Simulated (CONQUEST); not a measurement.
## SnS2 (Berndtite-2T) under changes of volume

One of the cells (22.432 Å³/atom); the others are scaled copies at fixed shape and fractional positions:

```
CELL_PARAMETERS angstrom
3.63900 0.00000 0.00000
0.00000 5.86800 0.00000
0.00000 0.00000 6.30293
ATOMIC_POSITIONS crystal
Sn 0.00000 0.00000 0.00000
Sn 0.50000 0.00000 0.50000
S 0.00000 0.75000 0.33333
S 0.50000 0.75000 0.83333
S 0.00000 0.25000 0.66667
S 0.50000 0.25000 0.16667
```

* Program: CONQUEST 1.3
* Functional: LDA
* Potentials or basis: PseudoDojo NC LDA, DZP, grid of 36 × 60 × 60 points
* k mesh: 7 × 5 × 4
* Occupations: fermi-dirac, width 0.05 eV
* Spin: no spin polarisation

```tsv
volume (Å³/atom)	energy over the lowest point (meV/atom)	pressure (GPa)	gap on the mesh (eV)	largest force (eV/Å)
21.086	29.76	6.8	1.31	0.870
21.535	13.80	4.5	1.27	0.634
21.983	4.01	2.4	1.23	0.403
22.432	0.00	0.5	1.18	0.193
22.880	0.71	-0.9	1.14	0.015
23.329	?	?	?	?
23.778	13.98	-3.8	1.06	0.335
```

Q: What does the run at 23.329 Å³/atom give?

A: Energy over the lowest point 5.38 meV/atom; pressure -2.4 GPa; gap on the mesh 1.10 eV; largest force 0.161 eV/Å.

Worked out: A Birch-Murnaghan fit of order 3 (a polynomial in V^(-2/3)) to the other rows has its minimum at 22.58 Å³/atom with B0 = V·E''(V) = 82 GPa and B' = 6.3 at fixed shape and positions, which overstates the stiffness. It gives 5.54 meV/atom at 23.329 Å³/atom, against the run's 5.38, and -dE/dV = -2.4 GPa, against -2.4. A straight line through the other rows of the gap, of slope -2.1 eV per unit of ln V, gives 1.10 eV, against the run's 1.10.

Energies are extrapolated to zero smearing.

Caveats: spin-orbit coupling is left out, which moves the levels of the heavy elements; an odd mesh through Γ misses points on the zone boundary, where band edges often lie; the basis of atomic orbitals isn't converged, which shifts pressures, moduli and gaps.

Time and hardware: 7 timed runs behind this (LDA equation of state) took 53 to 59 s of wall time each (median 54 s), on one thread of AMD EPYC 7R13 (Zen 3). Launch command: `Conquest`. The hosts were shared with other jobs, which can slow a run.
